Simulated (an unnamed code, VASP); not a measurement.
## One calculation of MgS, two programs

```
Mg S
1.0
     0.00000    2.84861    2.84861
     2.84861    0.00000    2.84861
     2.84861    2.84861    0.00000
Mg S
1 1
Cartesian
  0.0000 0.0000 0.0000
  4.2729 4.2729 4.2729
```

The cell comes from a database or a generator and needn't be the stable form of this composition.

Alike in both runs: functional PBE; k mesh 8 × 8 × 8; occupations gaussian, width 0.02 eV; no spin polarisation.

The unnamed code relaxed the structure, and its values are those at the end. VASP's run is a single point on that final structure, the one shown.

|  | VASP | unnamed code |
| --- | --- | --- |
| version | VASP 6.6.1 | unnamed code |
| potentials or method | VASP PAW PBE potentials, release 64 (Mg, S) | scalar-relativistic, plane waves, PAW |
| plane-wave cutoff (eV) | 520 | 420 |
| valence electrons in the cell | 8 | 16 |

```csv
,VASP,unnamed code,unnamed code less VASP
gap on the k mesh at the Fermi level (eV),3.37,3.37,+0.008
least direct gap on the mesh (eV),3.37,3.37,+0.008
pressure (GPa),-0.1,0.0,+0.15
```

The functional is the same, so the differences come from potentials, cutoffs and numerics. The two sets of potentials don't hold the same shells in valence.

How long it took:

- unnamed code: 11 s of wall time on 1 thread of an Arm Neoverse N1, started by `dft run input.yaml --threads 1 --pin off --max-ram 2560MiB --backend cpu --events-out ev --progress --plain --runs-dir out`.

Each time is that of a single run on a host shared with other jobs, which can slow it. The unnamed code's time covers its whole relaxation, of 4 steps. The unnamed code was a development build.
